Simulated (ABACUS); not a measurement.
# Ga2O3 (P1) in ABACUS: a series of runs, part 2 of 2

ABACUS 3.10.1. Earlier steps stand in the parts before.

### Step 3. Single point, PBE

INPUT

```
INPUT_PARAMETERS
suffix              Ga2O3
calculation         scf
basis_type          lcao
pseudo_dir          ./
orbital_dir         ./
symmetry            1
dft_functional      pbe
ecutwfc             100
pseudo_rcut         7
nspin               1
nbands              53
ks_solver           genelpa
smearing_method     fd
smearing_sigma      0.00367493
scf_thr             1e-07
scf_nmax            100
mixing_type         broyden
mixing_beta         0.7
cal_force           1
cal_stress          1
out_mul             1
```

STRU

```
ATOMIC_SPECIES
Ga 69.7230 Ga.upf
O 15.9990 O.upf

NUMERICAL_ORBITAL
Ga_confined-atom_8au_1s1p1d.orb
O_confined-atom_6au_1s1p.orb

LATTICE_CONSTANT
1.8897261246

LATTICE_VECTORS
2.5879344300 1.4654706900 4.3651750000
-2.3591855900 1.5418598700 4.2133677300
0.1805294000 -3.3803639000 4.4090976800

ATOMIC_POSITIONS
Direct

Ga
0.0
4
0.3249716100 0.3703114500 0.3519828200 1 1 1
0.1472539800 0.1444032200 0.1397379000 1 1 1
0.6408440500 0.6581364900 0.6333663000 1 1 1
0.8465612600 0.8593385000 0.8563770900 1 1 1

O
0.0
6
0.5572311100 0.9595837400 0.2478168800 1 1 1
0.2492532400 0.5542121100 0.9476260700 1 1 1
0.9584709700 0.2475453700 0.5499700200 1 1 1
0.4495668700 0.0408968600 0.7539059100 1 1 1
0.7462856700 0.4362255500 0.0805447400 1 1 1
0.0795612400 0.7293467100 0.4386722800 1 1 1
```

KPT

```
K_POINTS
0
Gamma
7 7 6 0 0 0
```

Potentials or basis: PseudoDojo NC SR 0.4.1 PBE standard, SZ LCAO (the cutoffs set its grid).

Started as:

```console
> OMP_NUM_THREADS=1 mpirun -np 4 abacus > log
```

running log:

```text
ABACUS v3.10.1

               Atomic-orbital Based Ab-initio Computation at UStc

 ------------------------------------------------------------------------------------

 READING GENERAL INFORMATION
                           global_out_dir = OUT.Ga2O3/
                           global_in_card = INPUT
                               pseudo_dir = ./
                              orbital_dir = ./
                                    DSIZE = 4
                                    GSIZE = 1

 READING UNITCELL INFORMATION
                                    ntype = 2
                  lattice constant (Bohr) = 1.88973
              lattice constant (Angstrom) = 1

 READING ATOM TYPE 1
                               atom label = Ga
                      L=0, number of zeta = 1
                      L=1, number of zeta = 1
                      L=2, number of zeta = 1
             number of atom for this type = 4

 READING ATOM TYPE 2
                               atom label = O
                      L=0, number of zeta = 1
                      L=1, number of zeta = 1
             number of atom for this type = 6

                        TOTAL ATOM NUMBER = 10
DIRECT COORDINATES
    atom                   x                   y                   z     mag                  vx                  vy                  vz
taud_Ga1            0.3249716100        0.3703114500        0.3519828200  0.0000        0.0000000000        0.0000000000        0.0000000000
taud_Ga2            0.1472539800        0.1444032200        0.1397379000  0.0000        0.0000000000        0.0000000000        0.0000000000
taud_Ga3            0.6408440500        0.6581364900        0.6333663000  0.0000        0.0000000000        0.0000000000        0.0000000000
taud_Ga4            0.8465612600        0.8593385000        0.8563770900  0.0000        0.0000000000        0.0000000000        0.0000000000
taud_O1            0.5572311100        0.9595837400        0.2478168800  0.0000        0.0000000000        0.0000000000        0.0000000000
taud_O2            0.2492532400        0.5542121100        0.9476260700  0.0000        0.0000000000        0.0000000000        0.0000000000
taud_O3            0.9584709700        0.2475453700        0.5499700200  0.0000        0.0000000000        0.0000000000        0.0000000000
taud_O4            0.4495668700        0.0408968600        0.7539059100  0.0000        0.0000000000        0.0000000000        0.0000000000
taud_O5            0.7462856700        0.4362255500        0.0805447400  0.0000        0.0000000000        0.0000000000        0.0000000000
taud_O6            0.0795612400        0.7293467100        0.4386722800  0.0000        0.0000000000        0.0000000000        0.0000000000

                          Volume (Bohr^3) = 704.578
                             Volume (A^3) = 104.408

 Lattice vectors: (Cartesian coordinate: in unit of a_0)
             +2.58793            +1.46547            +4.36517
             -2.35919            +1.54186            +4.21337
            +0.180529            -3.38036             +4.4091
 Reciprocal vectors: (Cartesian coordinate: in unit of 2 pi/a_0)
            +0.201527           +0.106913          +0.0737164
            -0.203216            +0.10174          +0.0863224
          -0.00532452           -0.203071          +0.0713314
 The esolver type has been set to : ksdft_lcao

                PAO radial cut off (Bohr) = 7

 Read in pseudopotential file is Ga.upf
                     pseudopotential type = NC
          exchange-correlation functional = PBE
                 nonlocal core correction = 1
                        valence electrons = 13
                                     lmax = 2
                           number of zeta = 3
                     number of projectors = 6
                           L of projector = 0
[... 5 lines left out ...]
                PAO radial cut off (Bohr) = 7

 Read in pseudopotential file is O.upf
                     pseudopotential type = NC
[... 172 lines left out ...]

 SET NONLOCAL PSEUDOPOTENTIAL PROJECTORS
 SET NONLOCAL PSEUDOPOTENTIAL PROJECTORS
 max number of nonlocal projetors among all species is 6

 -------------------------------------------
 SELF-CONSISTENT
 -------------------------------------------

 SETUP SEARCHING RADIUS FOR PROGRAM TO SEARCH ADJACENT ATOMS
                  longest orb rcut (Bohr) = 8
   longest nonlocal projector rcut (Bohr) = 1.94
                     search radius (Bohr) = 19.9
              searching radius is (Bohr)) = 19.9
         searching radius unit is (Bohr)) = 1.89
                         PeriodicBoundary = 1
                        Radius(unit:lat0) = 10.5
                                   glayer = [ 4, 4, 4 ]
                             glayer_minus = [ 3, 3, 3 ]

Find the coordinate range of the input atom(unit:lat0).
                                  min_tau = [ -16.8, -21.1, -37.1 ]
                                  max_tau = [ 17.4, 20.7, 50.1 ]
                                BoxNumber = [ 7, 7, 7 ]

 SETUP EXTENDED REAL SPACE GRID FOR GRID INTEGRATION
                          real space grid = [ 64, 64, 72 ]
                 big cell numbers in grid = [ 16, 16, 24 ]
             meshcell numbers in big cell = [ 4, 4, 3 ]
                        extended fft grid = [ 17, 17, 22 ]
                dimension of extened grid = [ 51, 51, 69 ]
                            UnitCellTotal = 75
              Atom number in sub-FFT-grid = 10
    Local orbitals number in sub-FFT-grid = 60
                                ParaV.nnr = 21650
                                 init_chg = atomic

 LCAO ALGORITHM --------------- ION=   1  ELEC=   1--------------------------------

 Density error is 0.122548897463
----------------------------------------------------------
     Energy           Rydberg                 eV
----------------------------------------------------------
 E_KohnSham     -808.8558045425      -11005.0478021526
 E_Harris       -806.7160067199      -10975.9343591964
 E_Fermi        0.6250755174         8.5045887173
----------------------------------------------------------
[... 124 lines left out ...]
 Density error is 8.88196008004e-08
----------------------------------------------------------
     Energy           Rydberg                 eV
----------------------------------------------------------
 E_KohnSham     -809.8012368594      -11017.9110687360
 E_KS(sigma->0) -809.8012366600      -11017.9110660231
 E_Harris       -809.8012378621      -11017.9110823777
 E_band         -0.1617358163        -2.2005286717
 E_one_elec     -240.7962191119      -3276.2006367781
 E_Hartree      202.9964840651       2761.9088572520
 E_xc           -218.7851632372      -2976.7248578861
 E_Ewald        -553.2163381767      -7526.8944258980
 E_entropy(-TS) -0.0000003988        -0.0000054258
 E_descf        0.0000000000         0.0000000000
 E_exx          0.0000000000         0.0000000000
 E_Fermi        0.8011680902         10.9004510826
----------------------------------------------------------

 charge density convergence is achieved
 final etot is -11017.911069 eV
 EFERMI = 10.900451083 eV

 STATE ENERGY(eV) AND OCCUPATIONS    NSPIN == 1
 1/148 kpoint (Cartesian) = 0.0000 0.0000 0.0000 (2974 pws)
       1       -9.20547     0.00680272
       2       -7.88972     0.00680272
       3       -7.45421     0.00680272
       4       -7.34344     0.00680272
       5       -6.97244     0.00680272
       6       -6.49625     0.00680272
[... 320 lines left out ...]
      52        20.3664    8.19787e-85
      53        21.0892        0.00000

[... levels at 142 further k points ...]

 correction force for each atom along direction 1 is 1.19490e-07
 correction force for each atom along direction 2 is 8.19859e-08
 correction force for each atom along direction 3 is 6.18964e-07
------------------------------------------------------------------------------------------
 TOTAL-FORCE (eV/Angstrom)
------------------------------------------------------------------------------------------
                       Ga1         6.0901203903         1.8362303140         0.6084595016
                       Ga2         0.3139969399        -1.0256460412        -1.9131201135
                       Ga3        -0.2925692909        -0.8788236553        -2.2372987917
                       Ga4         0.6052432875         0.4637554524         1.5315798585
                        O1         0.5223036233        -0.2485706972        -0.6546909191
                        O2        -0.1987091276         0.4814517013        -0.0878569231
                        O3        -0.2884025435        -1.2217061736        -0.8939324046
                        O4        -0.5660793398         0.2512122904         0.8752615394
                        O5        -0.4399971445         0.7978765722        -0.4206317714
                        O6        -5.7459067947        -0.4557797628         3.1922300238
------------------------------------------------------------------------------------------

----------------------------------------------------------------
 TOTAL-STRESS (KBAR)
----------------------------------------------------------------
       289.0770948865        49.4586102443      -121.6359236022
        49.4586102443      -104.0453126292        43.3203040856
      -121.6359236022        43.3203040856       298.3905045846
----------------------------------------------------------------
 TOTAL-PRESSURE: 161.140762 KBAR

 --------------------------------------------
 !FINAL_ETOT_IS -11017.9110687359825533 eV
 --------------------------------------------
```

It took 14 s on 4 MPI ranks of Intel Xeon 6975P-C (Granite Rapids), shared host; peak memory 0.6 GiB.

These settings aren't checked as converged: the numbers below hold their error.

What came out:

* Free energy: -11017.9111 eV
* Pressure: 16.1 GPa
* Largest force: 6.589 eV/Å
* Band gap on the k mesh: 0.84 eV, indirect (least direct gap 0.89 eV)
* Mulliken charges: Ga +1.06, +0.98, +0.96; O -0.65, -0.66, -0.70 e

Caveat: the atomic orbitals were generated for these runs and aren't a published set; Mulliken charges move with the basis; an odd mesh through Γ misses points on the zone boundary, where band edges often lie; the basis of atomic orbitals isn't converged, which shifts pressures, moduli and gaps; forces of over 1 eV/Å show positions far from the minimum, so gaps and moduli don't describe the material at rest.
